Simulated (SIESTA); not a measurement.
The system is ZrSiO4 (Zircon).

```
Zr Si O
1.0
    -3.30350    3.30350    2.99100
     3.30350   -3.30350    2.99100
     3.30350    3.30350   -2.99100
Zr Si O
2 2 8
Direct
  0.00000 0.00000 0.00000
  0.75000 0.25000 0.50000
  0.50000 0.50000 0.00000
  0.25000 0.75000 0.50000
  0.67970 0.49580 0.81610
  0.24580 0.92970 0.31610
  0.67970 0.86360 0.18390
  0.61360 0.92970 0.68390
  0.07030 0.38640 0.31610
  0.50420 0.32030 0.18390
  0.07030 0.75420 0.68390
  0.13640 0.32030 0.81610
```

- Program: SIESTA 5.4.2
- Task: single point
- Functional: PBE
- Potentials or basis: PseudoDojo 0.4 standard (PBE files)
- Basis: DZP (energy shift 0.002 Ry)
- Grid cutoff: 800 Ry
- Energy shift: 0.002 Ry
- k mesh: 6 × 6 × 6
- Occupations: fermi-dirac, width 0.05 eV
- Spin: no spin polarisation

On this cell: pressure 10.0 GPa; largest force 0.542 eV/Å; band gap on the k mesh 4.41 eV, indirect (least direct gap 4.62 eV).

The same run follows on a disturbed copy (atoms moved at random, drawn with an rms of 0.05 Å):

```
Zr Si O
1.0
    -3.30350    3.30350    2.99100
     3.30350   -3.30350    2.99100
     3.30350    3.30350   -2.99100
Zr Si O
2 2 8
Direct
  0.99566 0.99453 0.99486
  0.73653 0.24579 0.49790
  0.49394 0.49507 0.00085
  0.24482 0.74850 0.50570
  0.68408 0.49568 0.81706
  0.24707 0.93549 0.31940
  0.67973 0.86437 0.18450
  0.63167 0.93568 0.70006
  0.07510 0.38991 0.32499
  0.50851 0.32425 0.19213
  0.06089 0.75163 0.69304
  0.14529 0.33006 0.82989
```

Question: What changes?

Answer: The energy moves by +33.9 meV/atom; pressure 10.0 GPa; largest force 3.425 eV/Å; band gap on the k mesh 4.47 eV, indirect (least direct gap 4.73 eV).

Forces in eV/Å, atoms in the order of the input:
```
Zr   1.293  0.784  0.074
Zr  -0.611  1.065  0.670
Si  -0.056  1.369  2.555
Si   0.412  0.796  1.389
O    0.730  0.069 -0.953
O    0.118  1.117 -0.870
O    0.068  0.137 -0.097
O    0.177 -3.065 -1.517
O   -0.441 -0.026 -0.505
O   -0.198  0.189 -0.216
O   -1.279  0.039  1.198
O   -0.212 -2.473 -1.727
```

Stress tensor (GPa, compression positive):
```
 8.75 -0.03  1.31
-0.03 10.31  1.03
 1.31  1.03 11.06
```

Caveats: semicore shells carry a single zeta, which can move pressures by several GPa and volumes by a few percent; the basis of atomic orbitals isn't converged, which shifts pressures, moduli and gaps.

A k mesh can miss the band edges.

Timing: two timed runs behind this (PBE single point; inputs of 12 atoms) took 4.6 min of wall time each, on one thread of Arm Neoverse V1. Launch command of the longer: `siesta ZrSiO4.fdf > ZrSiO4.out 2>&1`. The hosts were shared, so the times are rough.
